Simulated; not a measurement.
## YNi2B2C

Computed with an electronic-structure code (plane waves, PAW, 420 eV cutoff): PBE with spin–orbit coupling, two-component spinors, Γ-centred 12×12×12 mesh, 0.05 eV Gaussian smearing; PAW files: the program's generated set soft_2.

```
CELL_PARAMETERS angstrom
-1.77076 1.77076 5.21026
1.77076 -1.77076 5.21026
1.77076 1.77076 -5.21026
ATOMIC_POSITIONS crystal
B 0.14352 0.14352 0.00000
B 0.85648 0.85648 0.00000
C 0.00000 0.00000 0.00000
Ni 0.75000 0.25000 0.50000
Ni 0.25000 0.75000 0.50000
Y 0.50000 0.50000 0.00000
```

The chain of runs began from a structure of the Materials Project database, expanded in volume; all values here are this work's own. Such entries can be computed or ordered models and not known phases.

Magnetic state: non-magnetic, site spin moments none.

The run above is the reference. The same cell was run again with other input settings; several of them aren't fit for production, so the rows show the settings' effect and aren't properties of the material.

```tsv
keys changed	outcome	ΔE (meV/atom)	P (GPa)	gap on the mesh (eV)	cell moment (μB)	largest force component (eV/Å)	SCF iterations	rough core-seconds	new warnings
none (reference)	converged	0.0	0.0	metal	0.00	0.001	–	–	–
```

ΔE is the energy with the smearing extrapolated to zero. It is left out where the change alters the Hamiltonian or the spin treatment. The varied runs start from atomic densities (corrected by the program's trained start where that serves), with the default search for lower states unless a row changes it.

What happens with these changes: basis.ecutwfc: 420 → "400 eV"; basis.ecutrho_ratio: 4 → 9; scf.mixing.preconditioner: "none"?

outcome converged, ΔE (meV/atom) 1.1, P (GPa) 0.0, gap on the mesh (eV) metal, cell moment (μB) 0.00, largest force component (eV/Å) 0.002, SCF iterations 21, rough core-seconds 600, new warnings cutoff below recommended.

What happens with these changes: scf.lower_state_search: "off"; scf.occupations.width: 0.05 → 0.15?

outcome converged, ΔE (meV/atom) -0.2, P (GPa) 0.1, gap on the mesh (eV) metal, cell moment (μB) 0.00, largest force component (eV/Å) 0.029, SCF iterations 18, rough core-seconds 800.

1 further run (cut off, refused for memory, with changed atoms or starts, or in doubt) is left out.

Of the reference: The starting moments died out; a magnetic state reached from other starts isn't excluded.
